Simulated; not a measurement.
A 12-atom cell of CsCu2I3 started from a crystallographic database at its r2SCAN geometry, run at 2 levels of theory. Spin-unpolarised throughout; all numbers are computed.

The LDA input:
```yaml
crystal:
  lattice:
    - [5.055952005, -6.7187809242, 0.0]
    - [5.055952005, 6.7187809242, 0.0]
    - [0.0, 0.0, 6.3204803846]
  atoms:
    - { symbol: Cs, position: [0.3363798866, 0.6636201134, 0.25] }
    - { symbol: Cs, position: [0.6636201134, 0.3363798866, 0.75] }
    - { symbol: Cu, position: [0.8714607887, 0.8714607887, 0.0] }
    - { symbol: Cu, position: [0.1285392113, 0.1285392113, 0.5] }
    - { symbol: Cu, position: [0.1285392113, 0.1285392113, 0.0] }
    - { symbol: Cu, position: [0.8714607887, 0.8714607887, 0.5] }
    - { symbol: I, position: [0.8743844655, 0.1256155345, 0.25] }
    - { symbol: I, position: [0.1256155345, 0.8743844655, 0.75] }
    - { symbol: I, position: [0.836034088, 0.6122879081, 0.25] }
    - { symbol: I, position: [0.163965912, 0.3877120919, 0.75] }
    - { symbol: I, position: [0.6122879081, 0.836034088, 0.75] }
    - { symbol: I, position: [0.3877120919, 0.163965912, 0.25] }
kpoints:
  mp_grid: { grid: [4, 4, 4] }
  band_path:
    path:
      - [0.0, 0.0, 0.0]
      - [-0.5, 0.5, 0.0]
      - [-0.3915679466, 0.6084320534, 0.0]
      - [0.3915679466, 0.3915679466, 0.0]
      - [0.0, 0.0, 0.5]
      - [0.3915679466, 0.3915679466, 0.5]
      - [-0.3915679466, 0.6084320534, 0.5]
      - [-0.5, 0.5, 0.5]
      - [0.0, 0.5, 0.0]
    npoints: 1
hamiltonian:
  xc: lda
scf:
  occupations: { method: fixed }
  n_extra_bands: 7
output:
  forces: true
  stress: true
  eigenvalues: true
```

Main results, then, where recorded, the levels near the gap in eV from the Fermi energy (columns number the bands from 0), one row a point of the path (Γ, Y, C₀, Σ₀, Z, A₀, E₀, T, S):
```
Crystal: 12 atoms, lattice volume = 429.411 Å³
Symmetry: 8 space group operations
Space group: Cmcm (ITA 63)
```
```
Basis set: ecut = 420 eV, 8391 PW (Γ)
k-points: 21 of 64
SCF 1 converged in 9 iterations: F = -81374.654417 eV  dr2 = 5.67e-8
Free energy (F): -81374.654417 eV
Fermi energy:    5.989042 eV
--- Forces (eV/Å), atoms counted from 1 ---
  atom   1  Cs      0.00000      0.00588      0.00000
  atom   2  Cs      0.00000    -0.00588      0.00000
  atom   3  Cu      0.04921      0.00000      0.00000
  atom   4  Cu    -0.04921      0.00000      0.00000
  atom   5  Cu    -0.04921      0.00000      0.00000
  atom   6  Cu      0.04921      0.00000      0.00000
  atom   7  I       0.00000    -0.48392      0.00000
  atom   8  I       0.00000      0.48392      0.00000
  atom   9  I       0.24348      0.23677      0.00000
  atom  10  I     -0.24348    -0.23677      0.00000
  atom  11  I       0.24348    -0.23677      0.00000
  atom  12  I     -0.24348      0.23677      0.00000
--- Stress (GPa, compression-positive) ---
       -2.563928       0.000000       0.000000
        0.000000      -2.525235       0.000000
        0.000000       0.000000      -2.725989
  P = ⅓ Tr σ = -2.6051 GPa (-26.051 kbar)
```
```tsv
band_93	band_94	band_95	band_96	band_97	band_98	band_99	band_100
-0.809	-0.653	-0.443	-0.419	0.000	1.670	2.502	2.946
-0.913	-0.728	-0.705	-0.403	-0.282	2.848	2.996	3.181
-0.842	-0.724	-0.670	-0.424	-0.289	2.745	3.033	3.319
-0.842	-0.724	-0.670	-0.424	-0.289	2.745	3.033	3.319
-0.561	-0.542	-0.542	-0.526	-0.526	2.298	2.298	2.922
-0.805	-0.573	-0.573	-0.532	-0.532	3.116	3.116	3.598
-0.805	-0.573	-0.573	-0.532	-0.532	3.116	3.116	3.598
-0.861	-0.583	-0.583	-0.506	-0.506	3.181	3.181	3.752
-0.828	-0.754	-0.541	-0.458	-0.143	2.687	2.699	3.320
```

The LDA gap is direct at Γ: 1.67 eV.

**Question.** In the first input these blocks are replaced (the band path and keys that only write files left aside):
```yaml
hamiltonian:
  xc: r2scan
```
What comes out?

**Answer.**
```
Basis set: ecut = 500 eV, 10917 PW (Γ)
k-points: 21 of 64
SCF 1 converged in 9 iterations: F = -83073.823074 eV  dr2 = 1.37e-8
Free energy (F): -83073.823074 eV
Fermi energy:    6.161720 eV
--- Forces (eV/Å), atoms counted from 1 ---
  atom   1  Cs      0.00000      0.00222      0.00000
  atom   2  Cs      0.00000    -0.00222      0.00000
  atom   3  Cu      0.00455      0.00000      0.00000
  atom   4  Cu    -0.00455      0.00000      0.00000
  atom   5  Cu    -0.00455      0.00000      0.00000
  atom   6  Cu      0.00455      0.00000      0.00000
  atom   7  I       0.00000      0.00102      0.00000
  atom   8  I       0.00000    -0.00102      0.00000
  atom   9  I     -0.00324    -0.00260      0.00000
  atom  10  I       0.00324      0.00260      0.00000
  atom  11  I     -0.00324      0.00260      0.00000
  atom  12  I       0.00324    -0.00260      0.00000
--- Stress (GPa, compression-positive) ---
        0.009139       0.000000       0.000000
        0.000000      -0.020853       0.000000
        0.000000       0.000000      -0.009752
  P = ⅓ Tr σ = -0.0072 GPa (-0.072 kbar)
```
```tsv
band_93	band_94	band_95	band_96	band_97	band_98	band_99	band_100
-0.777	-0.643	-0.462	-0.436	0.000	2.359	2.890	3.332
-0.874	-0.712	-0.688	-0.418	-0.261	3.238	3.450	3.662
-0.799	-0.710	-0.659	-0.436	-0.264	3.141	3.493	3.792
-0.799	-0.710	-0.659	-0.436	-0.264	3.141	3.493	3.792
-0.545	-0.539	-0.539	-0.515	-0.515	2.802	2.802	3.459
-0.767	-0.562	-0.562	-0.524	-0.524	3.553	3.553	4.131
-0.767	-0.562	-0.562	-0.524	-0.524	3.553	3.553	4.131
-0.811	-0.571	-0.571	-0.503	-0.503	3.612	3.612	4.240
-0.784	-0.737	-0.544	-0.466	-0.133	3.076	3.239	3.864
```
r2SCAN gives a direct gap of 2.36 eV at Γ. The mean stress is close to zero (-0.01 GPa).

Totals of different functionals can't be compared.

No spin-orbit coupling is included; it can move band edges with weight on the heavy atoms by tenths of an eV.

Timing: 5 timed runs behind this (inputs of 12 atoms) needed 13 to 99 s of wall time each (median 27 s), on 4 threads of Intel Xeon 6975P-C (Granite Rapids). Among them: LDA single point, 13 s; r2SCAN single point, 21 s; r2SCAN relaxation, 99 s. Launch command: `dft run input.yaml --threads 4 --pin off --max-ram 7372MiB --backend cpu --events-out ev --progress --plain --runs-dir out`. Each time covers all that its run computed. The hosts were shared with other jobs. The program was a development build.
